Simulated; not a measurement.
## Band structure of YTl

```
CELL_PARAMETERS angstrom
3.75100 0.00000 0.00000
0.00000 3.75100 0.00000
0.00000 0.00000 3.75100
ATOMIC_POSITIONS crystal
Y 0.50000 0.50000 0.50000
Tl 0.00000 0.00000 0.00000
```

Atom numbers follow the list: Y1, Tl2.

The cell is COD entry 1527195, as deposited and not checked against the literature; nothing was relaxed.

These are results of an electronic-structure code, DFT, PBE, all-electron LAPW, Dirac equation with spin-orbit coupling, not measurements.

Numerical set-up: a Γ-centred 11×11×11 k mesh, Fermi–Dirac smearing of 0.08 eV, basis error target 0.25 meV/atom, no spin polarisation.

Points in fractions of the reciprocal vectors of this cell: Γ (0, 0, 0), X (0, 0.5, 0), M (0.5, 0.5, 0), R (0.5, 0.5, 0.5). The path runs Γ–X–M–Γ–R–X–R–M. Energies are in eV from the Fermi level; (×n) counts levels within 4 meV of each other, which need not be degenerate by symmetry.

(1) Metal or insulator at this level of theory?

(2) Tabulate bands 60 to 65, counted from the lowest band of the run, along the path.

## Answers

(1) No gap opens: metallic or semimetallic.

(2) 
| k (1/Å) | point | band 60 | band 61 | band 62 | band 63 | band 64 | band 65 |
| --- | --- | --- | --- | --- | --- | --- | --- |
| 0.00 | Γ | -0.14 | -0.14 | -0.14 | 1.93 | 1.93 | 3.46 |
| 0.17 |  | -0.32 | -0.12 | -0.12 | 1.64 | 1.64 | 2.63 |
| 0.34 |  | -1.13 | -0.10 | -0.10 | 1.26 | 1.26 | 1.86 |
| 0.50 |  | -2.40 | -0.06 | -0.06 | 0.80 | 0.80 | 1.27 |
| 0.67 |  | -3.60 | -0.03 | -0.03 | 0.48 | 0.48 | 0.91 |
| 0.84 | X | -4.18 | -0.01 | -0.01 | 0.36 | 0.36 | 0.78 |
| 1.01 |  | -4.01 | 0.09 | 0.09 | 0.28 | 0.28 | 0.80 |
| 1.17 |  | -3.54 | -0.14 | -0.14 | 0.33 | 0.33 | 1.08 |
| 1.34 |  | -2.85 | -0.75 | -0.75 | 0.48 | 0.48 | 1.57 |
| 1.51 |  | -2.10 | -1.22 | -1.22 | 0.25 | 0.25 | 2.11 |
| 1.68 | M | -1.82 | -1.21 | -1.21 | -0.09 | -0.09 | 2.36 |
| 1.91 |  | -2.11 | -1.32 | -1.32 | 0.46 | 0.46 | 1.98 |
| 2.15 |  | -2.06 | -1.04 | -1.04 | 0.72 | 0.72 | 1.50 |
| 2.39 |  | -1.16 | -0.62 | -0.62 | 0.68 | 0.68 | 1.50 |
| 2.62 |  | -0.35 | -0.21 | -0.21 | 1.24 | 1.24 | 2.15 |
| 2.86 | Γ | -0.14 | -0.14 | -0.14 | 1.93 | 1.93 | 3.46 |
| 3.15 |  | -0.38 | -0.22 | -0.22 | 0.84 | 0.84 | 2.18 |
| 3.44 |  | -0.96 | -0.44 | -0.44 | -0.22 | -0.22 | 1.56 |
| 3.73 |  | -1.75 | -1.15 | -1.15 | -0.12 | -0.12 | 1.82 |
| 4.02 |  | -2.56 | -1.96 | -1.96 | -0.91 | -0.91 | 2.86 |
| 4.31 | R | -3.06 | -2.29 | -2.29 | -2.29 | -2.29 | 4.18 |
| 4.55 |  | -2.70 | -2.09 | -2.09 | -1.22 | -1.22 | 2.95 |
| 4.78 |  | -2.50 | -1.56 | -1.56 | 0.72 | 0.72 | 1.76 |
| 5.02 |  | -3.08 | -0.71 | -0.71 | 0.81 | 0.81 | 1.42 |
| 5.26 |  | -3.86 | 0.13 | 0.13 | 0.20 | 0.20 | 0.89 |
| 5.49 | X | -4.18 | -0.01 | -0.01 | 0.36 | 0.36 | 0.78 |
| 6.68 | R | -3.06 | -2.29 | -2.29 | -2.29 | -2.29 | 4.18 |
| 6.85 |  | -2.83 | -2.20 | -2.20 | -1.68 | -1.68 | 3.05 |
| 7.01 |  | -2.55 | -1.97 | -1.97 | -0.32 | -0.32 | 1.75 |
| 7.18 |  | -2.23 | -1.65 | -1.65 | 0.75 | 0.75 | 1.32 |
| 7.35 |  | -1.94 | -1.34 | -1.34 | 0.13 | 0.13 | 2.52 |
| 7.52 | M | -1.82 | -1.21 | -1.21 | -0.09 | -0.09 | 2.36 |

Time and hardware: the run behind this (2 atoms in its input) took 5.3 min of wall time on one thread of Arm Neoverse V2, with a peak memory of 0.94 GiB. The command was `dft run input.yaml --threads 1 --pin off --max-ram 2048MiB --backend cpu --events-out ev --progress --plain --runs-dir out`. The host was shared, so the time is rough. The program was a development build.
